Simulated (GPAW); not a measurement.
A run of GPAW 26.7.0 is set up as follows.

The input run.py:

```python
from ase import Atoms
from ase.dft.bandgap import bandgap
from ase.io import write
from ase.units import GPa
from gpaw import GPAW, PW, setup_paths

setup_paths.insert(0, '.')

atoms = Atoms(['Cs', 'H'],
              cell=[[0.0, 3.188, 3.188],
                    [3.188, 0.0, 3.188],
                    [3.188, 3.188, 0.0]],
              scaled_positions=[[0.0, 0.0, 0.0],
                                [0.5, 0.5, 0.5]],
              pbc=True)

calc = GPAW(mode=PW(600),
            xc='PBEsol',
            kpts={'size': (7, 7, 7), 'gamma': True},
            occupations={'name': 'fermi-dirac', 'width': 0.05},
            nbands=13,
            convergence={'density': 1e-05, 'energy': 1e-05},
            maxiter=150,
            txt='gpaw.txt')
atoms.calc = calc
energy = atoms.get_potential_energy()
forces = atoms.get_forces()
stress = atoms.get_stress()
calc.write('gs.gpw')
write('result.traj', atoms)
print(f'Energy: {energy:.6f} eV')
print('Forces (eV/A):')
print(forces.round(4))
print('Stress (GPa):', (stress / GPa).round(3))
print('Fermi level:', round(calc.get_fermi_level(), 4), 'eV')
print(f'Gap: {bandgap(calc)[0]:.4f} eV, direct: {bandgap(calc, direct=True)[0]:.4f} eV')
```

Potentials or basis: PAW data sets generated in the run's folder for this functional, pw.

The run is started by

```console
$ gpaw-setup -f PBEsol Cs H
$ OMP_NUM_THREADS=1 python run.py
```

Q: Predict the band gap on the k mesh.

A: 2.40 eV, direct.

Q: Estimate the pressure.

A: -0.5 GPa.

Caveat: spin-orbit coupling is left out, which moves the levels of the heavy elements; an odd mesh through Γ misses points on the zone boundary, where band edges often lie.

The PBEsol single point behind this (2 atoms in its input) needed 13 s (wall time) on one thread of AMD EPYC 7R43 (Zen 3). The host was shared with other jobs.
